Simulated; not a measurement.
CrTe$_{2}$: a run of the program with trial settings.

```yaml
crystal:
  lattice:
    - [3.8632595901, 0.0, 0.0]
    - [-1.9316297951, 3.3456809465, 0.0]
    - [0.0, 0.0, 6.1995532122]
  atoms:
    - { symbol: Cr, position: [0.0, 0.0, 0.5], spin: 2.99 }
    - { symbol: Te, position: [0.3333333333, 0.6666666667, 0.25212453], spin: -0.17 }
    - { symbol: Te, position: [0.6666666667, 0.3333333333, 0.74787547], spin: -0.17 }
basis:
  ecutwfc: 420
kpoints:
  mp_grid: { grid: [3, 3, 2] }
hamiltonian:
  xc: pbe
scf:
  occupations: { method: tetrahedron_uncorrected }
  lower_state_search: "off"
output:
  forces: true
  stress: true
  eigenvalues: true
  populations: true
magnetization:
  spin_polarized: true
```

Command:

```bash
dft run input.yaml --threads 1 --pin off --max-ram 1331MiB --backend cpu --events-out ev --progress --plain --runs-dir out
```

From the log (HF is the Harris–Foulkes energy, dr2 the density residual in eV):

```text
band count auto-derived: 33 (N_el = 46.0; filled up to band 23; 30 by the electrons, moments and atoms)
Pseudopotential: Cr, paw, valence charge 14, recommended cutoff 420 eV (normal)
Pseudopotential: Te, paw, valence charge 16, recommended cutoff 420 eV (normal)
Crystal: 3 atoms, lattice volume = 80.131 Å³
Basis set: ecut = 420 eV, 1557 PW (Γ), exchange–correlation on 54×54×90 points (8 copies of the dense FFT grid, shifted against one another)
Bands: 33, of which v1, the nominal top of the filled ones, is band 23 counted from 1 (22 counted from 0)
Symmetry: 12 space group operations
Space group: P-3m1 (ITA 164), of the structure as read, at distance tolerance 4.3e-5 Å
k-points: 6 of 18
Initial density: superposition of atomic densities
Starting moments: Σ|m| = 3.33 μB on 3 of 3 sites
SCF iter   1: HF=-17339.147807 eV  Δρ=1.05e-1 (↑1.05e-1 ↓2.73e-2) dr2=1.62e1  dr2_m=1.54e0  M=2.000 μB ∫|m|=2.534 μB
spin=Collinear: Kerker preconditioning applied to the charge; magnetization (m = ρ↑ − ρ↓) channel mixes plain (no charge-response kernel on spin).
SCF iter   2: HF=-17337.927856 eV  Δρ=2.82e-2 (↑2.82e-2 ↓2.70e-2) dr2=2.95e0  dr2_m=8.58e-2  M=2.619 μB ∫|m|=3.210 μB
SCF iter   3: HF=-17337.776412 eV  Δρ=1.37e-2 (↑1.37e-2 ↓1.27e-2) dr2=3.32e-1  dr2_m=6.91e-2  M=2.440 μB ∫|m|=3.194 μB
SCF iter   4: HF=-17337.894057 eV  Δρ=2.11e-2 (↑2.11e-2 ↓6.51e-3) dr2=9.64e-1  dr2_m=4.48e-2  M=2.607 μB ∫|m|=3.423 μB
   ...
SCF iter  12: HF=-17337.838365 eV  Δρ=2.77e-5 (↑2.77e-5 ↓1.28e-5) dr2=1.40e-6  dr2_m=2.25e-7  M=2.511 μB ∫|m|=3.429 μB
SCF iter  13: HF=-17337.838368 eV  Δρ=4.10e-5 (↑4.10e-5 ↓9.12e-6) dr2=2.73e-6  dr2_m=2.04e-7  M=2.511 μB ∫|m|=3.430 μB
SCF iter  14: F=-17337.838366 eV  HF=-17337.838366 eV  Δρ=2.23e-6 (↑1.77e-6 ↓2.23e-6) dr2=1.52e-8  dr2_m=9.16e-10  M=2.511 μB ∫|m|=3.430 μB
SCF 1 converged in 14 iterations: F = -17337.838366 eV  dr2 = 1.52e-8
SCF converged after 14 iterations
Magnetization: 2.5110 μB (24.2555 up, 21.7445 down)
Absolute magnetization: 3.4345 μB (∫|ρ↑−ρ↓|, with the PAW one-centre terms)
Per-site moments (μB) at R_I (Å): [(2.7160, 1.1172), (-0.1425, 1.1172), (-0.1425, 1.1172)]
Free energy (F): -17337.838366 eV
E sigma→0 (E₀):  -17337.838366 eV
Entropy (-TS):   -0.015756 eV (-5.252 meV/atom)
Fermi energy:    9.595811 eV
--- Forces (eV/Å), atoms counted from 1 ---
  atom   1  Cr     0.00000000    -0.00000000     0.00000000
  atom   2  Te    -0.00000000    -0.00000000     0.02303498
  atom   3  Te     0.00000000     0.00000000    -0.02303498
--- Stress (GPa, compression-positive) ---
        0.380734      -0.000000       0.000000
       -0.000000       0.380734       0.000000
        0.000000       0.000000       1.600805
  P = ⅓ Tr σ = 0.7874 GPa (7.874 kbar)
```

The inputs are trials, many of them unsound on purpose. Their numbers show the effect of the settings and aren't properties of the material.

Of two timed runs behind this (PBE single point; inputs of 3 atoms), the shorter took 6.7 s of wall time and the longer 23 s, on one thread (processor not recorded). The program was a development build.
